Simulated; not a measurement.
**SiC: B on a Si site**

All numbers below come from DFT r2SCAN, scalar-relativistic, plane waves, PAW. Settings: 500 eV cutoff, 2×2×2 k-mesh, Gaussian smearing of 0.01 eV, collinear spin in charge 0 alone.

Host crystal, relaxed:

```xyz
8
Lattice="3.0776 0.0000 0.0000 -1.5388 2.6652 0.0000 0.0000 0.0000 10.0768" Properties=species:S:1:pos:R:3 pbc="T T T"
Si    1.5388    0.8884    9.4504
Si    0.0000    1.7768    4.4120
Si    0.0000    0.0000    6.9317
Si    0.0000    0.0000    1.8934
C     1.5388    0.8884    7.5556
C     0.0000    1.7768    2.5172
C     0.0000    0.0000    5.0431
C     0.0000    0.0000    0.0047
```

Supercell of 32 atoms, rows in host cell vectors: 2 0 0; -2 -2 0; 0 0 -1. Atoms relax at the host's cell from a start displaced at random by 0.06 Å near the defect, so other minima may exist. The cell is small, so energies carry finite-size errors of tenths of an eV. The host's Kohn–Sham gap is 2.60 eV. Atoms are taken from and returned to the elements' standard states. Charged cells are corrected for image charges with the computed static dielectric tensor (mean 10.0) and aligned with the host's potential at far atoms (alignment terms reach 0.29 eV). No band-filling term is added, and the Fermi level counts from the host's valence band top.

With moments and this functional the run may sit in a state above the lowest one. Starting moments were lost in some runs.

Defect: B on a Si site at (0.667, 0.333, 0.938) of the host cell.

Problem. What is the formation energy of the neutral defect?

Solution. 2.58 eV.

Problem. Does the neutral defect carry a moment, and how do its surroundings relax?

Solution. It changes the cell's moment by 0.22 μB (a fraction, from partly filled bands). The nearest neighbours before are 3 C at 1.89 Å, 1 C at 1.90 Å; after relaxation the atoms near the site are 1 C at 1.73 Å, 1 C at 1.78 Å, 1 C at 1.80 Å, 1 C at 1.82 Å; the largest move is 0.13 Å.

Problem. Charges 0, -1 were computed. Which is stable where in the gap?

Solution. Among the charges computed the stable one is 0 at the valence band top, changing to -1 at 0.48 eV. In charge 0 the cell has partly filled bands: a level of the defect may be part filled, the carrier may sit in the host's bands, or levels may cross between the k points, so transitions that involve it are doubtful. Other sites of the defect weren't tried. Levels between neighbouring charges: (0/-1) 0.48 eV.

Cost: 3 runs of about 34 core-minutes in all, on Intel Xeon Processor @ 2.50GHz (Skylake/Cascade Lake) (shared hosts).